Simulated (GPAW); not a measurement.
Runs of GPAW 26.7.0 on Ta. Symmetry: Im-3m, No. 229, cubic system. Conventional cell: a = 3.303 Å, b = 3.303 Å, c = 3.303 Å, α = 90.00°, β = 90.00°, γ = 90.00°. Ta (site symmetry m-3m) is surrounded by 8 Ta at 2.86 Å. 

| level | gap on the mesh (eV) | pressure (GPa) | relaxed volume (Å³/atom) |
| --- | --- | --- | --- |
| PBEsol+D3(BJ)+ATM | none | -0.1 | 17.22 |
| PBEsol+D3(BJ) | none | 0.0 | (b) |
| PBEsol+D4 | none | -0.1 | (a) |
| PBEsol+D3 | none | -0.1 | 17.19 |
| PBEsol | none | -0.1 | 17.66 |

Alike in all rows: task relaxation of cell and atoms; potentials or basis PAW data sets generated in the run's folder for this functional, pw; no spin polarisation; cell relaxed; k mesh 11 × 11 × 11; cutoff (eV) 600; smearing fermi-dirac 0.05 eV.

**Question.** Fill in the values left out.

**Answer.** (a) 17.53; (b) 17.10.

Caveats: the real-space grid changes only in steps as the cell moves; pairwise dispersion overbinds metals, which lowers pressure and volume (some runs).

A k mesh can miss the band edges, and the runs leave out spin-orbit coupling on Ta.

A gap of «none» marks a metal or a gap under the smearing width.

Timing: 5 timed runs behind this took 19 to 24 s of wall time each (median 22 s), on one thread of Arm Neoverse V2. Among them: PBEsol+D3 cell relaxation, 19 s; PBEsol cell relaxation, 22 s; PBEsol+D4 cell relaxation, 23 s; PBEsol+D3(BJ) cell relaxation, 24 s. The times give a sense of scale, and aren't a controlled comparison. The hosts were shared, so the times are rough.
